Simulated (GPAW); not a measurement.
The system is KF (Carobbiite).

```xyz
2
Lattice="0.0000 2.6719 2.6719 2.6719 0.0000 2.6719 2.6719 2.6719 0.0000" Properties=species:S:1:pos:R:3 pbc="T T T"
K     0.0000    0.0000    0.0000
F     2.6719    2.6719    2.6719
```

* Program: GPAW 26.7.0
* Task: relaxation of cell and atoms
* Functional: RPBE
* Dispersion: D4
* Potentials or basis: PAW data sets generated in the run's folder for this functional
* Cutoff: 800 eV
* Basis: pw
* k mesh: 9 × 9 × 9
* Occupations: fermi-dirac, width 0.05 eV
* Spin: no spin polarisation

At the start: pressure 2.2 GPa; volume 19.07 Å³/atom.

**Question.** How do energy, volume and symmetry change on relaxing?

**Answer.** Over 4 steps the energy falls by 14.7 meV/atom and the volume is 20.40 Å³/atom (+7.0 %); space group Fm-3m (No. 225, to 0.05 Å).

Step by step:
```tsv
step	energy change (eV)	largest force (eV/Å)	pressure (GPa)	volume (Å³)
1	0.0000	0.0000	2.17	38.15
2	-0.0039	0.0000	1.97	38.36
3	-0.0284	0.0000	0.14	40.61
4	-0.0294	0.0000	0.01	40.80
```

Final structure:
```
K F
1.0
    -0.00003    2.73242    2.73242
     2.73242   -0.00003    2.73242
     2.73242    2.73242   -0.00003
K F
1 1
Direct
  0.00000 0.00000 0.00000
  0.50000 0.50000 0.50000
```

Caveat: the real-space grid changes only in steps as the cell moves.

Run time: the RPBE+D4 cell relaxation behind this (2 atoms in its input) took 2.8 min (wall time) on one thread of Arm Neoverse V1. The host was shared with other jobs.
